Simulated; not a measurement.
# VF2 (P4_2/mnm)

All numbers are calculated (LDA+U, U = 3.0 eV, J = 0.9 eV (Liechtenstein form) on V d, fully localised double counting, collinear spin, scalar-relativistic, 420 eV, PAW set soft_2 (made for PBE), 4×4×6 mesh, Gaussian smearing of 0.05 eV) with a plane-wave PAW code.

```yaml
crystal:
  lattice:
    - [4.80300, 0.00000, 0.00000]
    - [0.00000, 4.80300, 0.00000]
    - [0.00000, 0.00000, 3.23500]
  atoms:
    - { symbol: V, position: [0.00000, 0.00000, 0.00000] }
    - { symbol: V, position: [0.50000, 0.50000, 0.50000] }
    - { symbol: F, position: [0.30500, 0.30500, 0.00000] }
    - { symbol: F, position: [0.19500, 0.80500, 0.50000] }
    - { symbol: F, position: [0.69500, 0.69500, 0.00000] }
    - { symbol: F, position: [0.80500, 0.19500, 0.50000] }
```

The structure is that of a cell as deposited in COD, unrelaxed.

Cell and atoms stay fixed. Atoms count from 1 in the text and from 0 in parts of the program's output.

Two runs on this cell converged from different starts. The ends of their outputs, energies left out (λ are the eigenvalues of a shell's occupation matrix):

Run A:

```
Magnetization: 0.0000 μB (27.0000 up, 27.0000 down)
Absolute magnetization: 5.8833 μB (∫|ρ↑−ρ↓|, with the PAW one-centre terms)
Per-site moments (μB) at R_I (Å): [(2.20581, 0.85458), (-2.20580, 0.85458), (-0.01057, 0.85458), (0.01057, 0.85458), (-0.01057, 0.85458), (0.01057, 0.85458)]
--- Magnetisation constraints (ε_frz = 1.0e-4 eV) ---
  site  kind      target   achieved (μB)  |Δ|max (μB)  g (eV/μB)  λ_eff  esc  ok  flags
  0     per_site  +2.2200  +2.2058        1.42e-2       0.00e0    0.000  0    —   released
  1     per_site  -0.8900  -2.2058        1.32e0        0.00e0    0.000  0    —   released
Fermi energy:    8.768950 eV
--- Forces (eV/Å), atoms counted from 1 ---
  atom   1  V      0.00000000     0.00000000     0.00000000
  atom   2  V      0.00000000     0.00000000     0.00000000
  atom   3  F      0.08109627     0.08109627     0.00000000
  atom   4  F     -0.08110239     0.08110239     0.00000000
  atom   5  F     -0.08109627    -0.08109627     0.00000000
  atom   6  F      0.08110239    -0.08110239     0.00000000
--- Stress (GPa, compression-positive) ---
       -5.470955       0.001188       0.000000
        0.001188      -5.470955       0.000000
        0.000000       0.000000      -6.199508
  P = ⅓ Tr σ = -5.7138 GPa (-57.138 kbar)
--- Löwdin populations: 6 sites ---
  site symbol       q [e]    m [muB]
     0      V     11.8388     2.9083
     1      V     11.8388    -2.9083
     2      F      7.5420    -0.0079
     3      F      7.5420     0.0079
     4      F      7.5420    -0.0079
     5      F      7.5420     0.0079
--- Occupation matrices: 2 shells (run DFT+U table (all-electron-ortho-atomic); ε = 1.25e-3) ---
  V0 d_3D up     Tr n = 3.2076  λ = 0.110 0.116 0.991 0.994 0.997
  V0 d_3D dn     Tr n = 0.3172  λ = 0.028 0.035 0.038 0.106 0.110
  V1 d_3D up     Tr n = 0.3172  λ = 0.028 0.035 0.038 0.106 0.110
  V1 d_3D dn     Tr n = 3.2076  λ = 0.110 0.115 0.991 0.994 0.997
```

Run B:

```
Magnetization: 2.0000 μB (28.0000 up, 26.0000 down)
Absolute magnetization: 3.5699 μB (∫|ρ↑−ρ↓|, with the PAW one-centre terms)
Per-site moments (μB) at R_I (Å): [(0.74349, 0.85458), (0.74349, 0.85458), (0.01028, 0.85458), (0.01028, 0.85458), (0.01028, 0.85458), (0.01028, 0.85458)]
--- Magnetisation constraints (ε_frz = 1.0e-4 eV) ---
  site  kind          target   achieved (μB)  |Δ|max (μB)  g (eV/μB)  λ_eff  esc  ok  flags
  cell  total_moment  +3.0000  +2.0000        1.00e0        0.00e0    0.000  0    —   released
Fermi energy:    9.235132 eV
--- Forces (eV/Å), atoms counted from 1 ---
  atom   1  V      0.00000000     0.00000000     0.00000000
  atom   2  V      0.00000000     0.00000000     0.00000000
  atom   3  F      0.11866190     0.11866190     0.00000000
  atom   4  F     -0.11866190     0.11866190     0.00000000
  atom   5  F     -0.11866190    -0.11866190     0.00000000
  atom   6  F      0.11866190    -0.11866190     0.00000000
--- Stress (GPa, compression-positive) ---
       -6.060685       0.000000       0.000000
        0.000000      -6.060685       0.000000
        0.000000       0.000000      -6.506318
  P = ⅓ Tr σ = -6.2092 GPa (-62.092 kbar)
--- Löwdin populations: 6 sites ---
  site symbol       q [e]    m [muB]
     0      V     11.8495     0.9820
     1      V     11.8495     0.9820
     2      F      7.5365     0.0066
     3      F      7.5365     0.0066
     4      F      7.5365     0.0066
     5      F      7.5365     0.0066
--- Occupation matrices: 2 shells (run DFT+U table (all-electron-ortho-atomic); ε = 1.19e-4) ---
  V0 d_3D up     Tr n = 2.2546  λ = 0.036 0.113 0.122 0.991 0.993
  V0 d_3D dn     Tr n = 1.2819  λ = 0.029 0.040 0.108 0.109 0.996
  V1 d_3D up     Tr n = 2.2546  λ = 0.036 0.113 0.122 0.991 0.993
  V1 d_3D dn     Tr n = 1.2819  λ = 0.029 0.040 0.108 0.109 0.996
```

**Question.** Which run lies higher in energy, by how much, and why?

**Answer.** Run B, by 192.3 meV/atom. Run B has 3 filled d spin orbitals, 1 more of one spin than of the other, a gap of 1.21 eV and a whole-number cell moment of 2 μB, as a collinear insulator must have; run A has 3 d electrons in filled orbitals, 3 of them unpaired, the high-spin filling, a gap of 2.23 eV. Run B kept 16 symmetry operations, run A 8. On V1, N↑ − N↓ is 0.97 in size in run B against 2.89 in run A: with fewer parallel spins, run B lacks part of the exchange energy behind Hund's first rule. They differ in magnetic order (signs of the magnetic ions' moments, up to an overall flip, +− in run A, ++ in run B) and in their orbitals (elements of the occupation matrices differ by up to 0.96). A third run (ferromagnetic start, free, symmetry kept, no search) has the order of run B and the orbitals of run A (matrices equal within 0.01); it lies 1.1 meV/atom higher than run A, and run B lies 191.3 meV/atom higher than it. So of the 192.3 meV/atom the spin state and orbitals give 191.3 and the order of the moments 1.1: the difference is almost all the shell's spin state. The Hubbard term of the energy is 0.22 eV per cell in run A and -0.57 eV in run B. Of the difference of 1.15 eV per cell, the Hubbard term gives -0.79 eV and all other terms 1.95 eV, so the other terms decide the order against the Hubbard term. In the Liechtenstein form the double counting takes out a Hund's exchange of the size of J, which can exceed what the functional holds; that favours the lower spin, so the cost of lowering it is probably understated. The other terms are taken on each state's own density, so they aren't the result of a run without U.

In the lower state the fixed cell carries a pressure of -5.7 GPa (the cell is larger than this level of theory would relax to) and forces up to 0.11 eV/Å; relaxing would change energies and could change the order of close states.

Run B started from: total moment held at first, then free, 3.00 μB per cell, moments V1 1.50; V2 1.50 μB. Run A started from: ferrimagnetic site moments held at V1 2.22; V2 -0.89 μB at first, then free, moments V1 2.22; V2 -0.89 μB. At this level the cell was started in 17 ways. Run A holds the lowest state found for this cell, which doesn't make it the ground state. The value of U was drawn from a range and not derived for this compound; another value can change gaps, moments and the order of states. Gaps are Kohn–Sham gaps over the k-mesh alone and may be smaller between its points.

Time and hardware: 17 timed runs behind this (inputs of 6 atoms) took 2.3 to 48 s of wall time each (median 5.7 s), on 4 threads of Arm Neoverse V1. Launch command: `dft run input.yaml --threads 4 --pin off --max-ram 6144MiB --backend cpu --events-out ev --progress --plain --runs-dir out`. The hosts were shared with other jobs. The program was a development build.
